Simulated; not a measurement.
NdSb, 2 atoms in the cell. The structure is cubic, space group Fm-3m (No. 225). Conventional cell: a = 6.338 Å, b = 6.338 Å, c = 6.338 Å, α = 90.00°, β = 90.00°, γ = 90.00°. Nd (site symmetry m-3m) has 6 Sb at 3.17 Å as nearest neighbours. Around Sb (site symmetry m-3m) lie 6 Nd at 3.17 Å. 

```yaml
Program: an electronic-structure code
Task: band structure
Functional: PBEsol
Potentials_or_basis: built-in PAW
Cutoff: "420 eV (not typed: the program's choice for these potentials)"
k_mesh: 7 × 7 × 7
Occupations: fermi-dirac, width 0.05 eV
Spin: collinear spin, ferromagnetic start
Starting_moments: "[3.0, 0.0] μB"
Hubbard_terms: Nd f U = 2 eV
Path: "[[\"G\", \"X\", \"W\", \"K\", \"G\", \"L\", \"U\", \"W\", \"L\", \"K\"], [\"U\", \"X\"]]"
Points_for_each_segment_of_the_path: 14
Hubbard_projectors: ortho-atomic (the default)
Double_counting: fll (the default)
```

Potentials or basis: built-in PAW.

The run is started by

```sh
$ dft run input.yaml --threads 2 --pin off --max-ram 5632MiB --backend cpu --events-out ev --progress --plain --runs-dir out
```

Hardware: 2 threads of Intel(R) Xeon(R) 6975P-C (Granite Rapids) (shared host).

Problem. How long does it take, and how much memory?

Solution. Run time: 11 s on 2 threads of Intel(R) Xeon(R) 6975P-C (Granite Rapids) (shared host), peak memory 0.6 GiB. Counts: scf iterations 21, plane waves 1243, k points 24, bands 26.
